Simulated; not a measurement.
TaMo under pressure: fit and missing row

TaMo, Cmmm, a = 3.236 Å, b = 4.659 Å, c = 4.482 Å. The structure is a Materials Project entry; whether it is the stable form wasn't checked. The program: PBE, PAW, 420 eV, Γ-centred 16×16×10 mesh on 2 atoms, Gaussian smearing 0.10 eV; no spin polarisation. Cell and atoms are relaxed at each pressure, and no other structure is tried, so the rows at high pressure may lie past a change of phase.

| V (Å³/atom) | P (GPa) |
| --- | --- |
| ? | 40.00 |
| 15.656 | 20.05 |
| 16.217 | 10.02 |
| 16.539 | 5.00 |
| 16.747 | 2.00 |
| 16.893 | 0.00 |
| 17.047 | -2.00 |

Q: Take V0 = 16.893 Å³/atom, fit the third-order Birch–Murnaghan form to the other rows, and predict the missing volume.

A: With the Eulerian strain f = ½[(V0/V)^(2/3) − 1] and y = P/[3f(1 + 2f)^(5/2)], the form is the line y = B0 + 1.5 B0 (B0′ − 4) f. Rows (f, y): 0.02600, 226.5; 0.01380, 226.1; 0.00711, 226.3; 0.00290, 226.6; -0.00302, 224.1. Means f = 0.009358, y = 225.92; Σ(Δf)² = 0.0004967, ΣΔfΔy = 0.02773; the slope is their ratio. y = 225.4 + 55.84 f GPa, so B0 = 225.4 GPa and B0′ = 4 + 2 × (55.84)/(3 × 225.4) = 4.17. P = 40.00 GPa is met at f = 0.04676 (y = 228.01), so V = V0 (1 + 2f)^(−3/2) = 14.773 Å³/atom. The run gave 14.765 Å³/atom, so the fit is 0.008 Å³/atom too high, a small miss on the scale of the series. The form still works here, 90 % of the fitted range beyond its end.

Spin–orbit coupling is left out, which can shift energies with elements as heavy as these.

Time and hardware: 7 of the runs behind this (inputs of 2 atoms) took 42 to 60 s of wall time each (median 52 s), on one thread (processor not recorded). Among them: PBE cell relaxation, 52 s. The program was a development build.
